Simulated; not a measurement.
## Debugging a calculation of Te

Someone meant to compute Te with PBE, plane waves and PAW and wrote this input.

```yaml
crystal:
  lattice:
    - [4.4469268669, 0.0, 0.0]
    - [-2.2234634334, 3.8511516355, 0.0]
    - [0.0, 0.0, 5.91492]
  atoms:
    - { symbol: Te, position: [0.269, 0.0, 0.1666666667] }
    - { symbol: Te, position: [0.0, 0.269, 0.8333333333] }
    - { symbol: Te, position: [0.731, 0.731, 0.5] }
basis:
  ecutwfc: 110
kpoints:
  mp_grid: { grid: [9, 9, 6] }
hamiltonian:
  xc: pbe
scf:
  occupations: { method: gaussian, width: 0.01 }
output:
  forces: true
  stress: true
  eigenvalues: true
```

The program printed (HF is the Harris–Foulkes energy, dr2 the density residual in eV):

```text
Warning: basis.ecutwfc = 110 eV is below the records' recommended 420 eV, and the density's cutoff is lower with it unless basis.ecutrho_ratio is high enough to keep the records' density cutoff: compare with a run at a higher cutoff
Pseudopotential: Te, paw, valence charge 16, recommended cutoff 420 eV (normal)
Crystal: 3 atoms, lattice volume = 101.298 Å³
Basis set: ecut = 110 eV, 287 PW (Γ), exchange–correlation on 32×32×48 points (8 copies of the dense FFT grid, shifted against one another)
Bands: 29, of which v1, the nominal top of the filled ones, is band 24 counted from 1 (23 counted from 0)
Symmetry: 6 space group operations
Space group: P3221 (ITA 154), of the structure as read, at distance tolerance 4.7e-5 Å
k-points: 62 of 486 (time reversal used)
Initial density: superposition of atomic densities, corrected by the library's trained network
SCF iter   1: HF=-20484.895264 eV  Δρ=5.51e-1  dr2=1.99e2
SCF iter   2: HF=-20351.231000 eV  Δρ=2.72e-1  dr2=4.18e1
SCF iter   3: HF=-20321.714727 eV  Δρ=3.20e-2  dr2=5.04e-1
SCF iter   4: HF=-20321.344699 eV  Δρ=3.55e-3  dr2=9.45e-3
automatic band count: iteration 4 solves 28 bands in place of 29: the levels show a gap, and the empty bands left out lie too high to hold charge; the band table lists the bands solved (type scf.n_extra_bands for more)
SCF iter   5: HF=-20321.335604 eV  Δρ=1.07e-3  dr2=1.48e-3
SCF iter   6: HF=-20321.336104 eV  Δρ=1.88e-4  dr2=6.03e-5
SCF iter   7: HF=-20321.334922 eV  Δρ=2.89e-5  dr2=8.93e-7
SCF iter   8: F=-20321.334924 eV  HF=-20321.334923 eV  Δρ=5.89e-6  dr2=4.34e-8
SCF 1 converged in 8 iterations: F = -20321.334924 eV  dr2 = 4.34e-8
SCF converged after 8 iterations
Free energy (F): -20321.334924 eV
E sigma→0 (E₀):  -20321.334924 eV
Fermi energy:    5.885600 eV
--- Forces (eV/Å), atoms counted from 1 ---
  atom   1  Te    -1.51366995     0.00000000     0.00000000
  atom   2  Te     0.75683497    -1.31087663    -0.00000000
  atom   3  Te     0.75683497     1.31087663     0.00000000
--- Stress (GPa, compression-positive) ---
      -21.645078       0.000000       0.000000
       -0.000000     -21.645078      -0.000000
        0.000000      -0.000000     -16.547922
  P = ⅓ Tr σ = -19.9460 GPa (-199.460 kbar)
```

Question: What is the cause?
A. A cutoff far under the potentials' need
B. Starting moments far too small
C. No empty bands beside a smearing
D. A Hubbard U on a species that isn't in the cell
E. Too few SCF iterations allowed

Answer: A. The plane waves can't represent the pseudo-wavefunctions. The cure is the recommended cutoff.

Fix:

```diff
 basis:
-  ecutwfc: 110
+  ecutwfc: 420
```

The mended run converges, with a pressure of 1.69 GPa, a largest force of 0.175 eV/Å, a gap on the mesh of 0.19 eV. The faulty run's energy lay 206 eV per atom higher.

Of two timed runs behind this (PBE single point; inputs of 3 atoms), the shorter needed 3.3 s of wall time and the longer 10 s, on 2 threads (processor not recorded). The program was a development build.
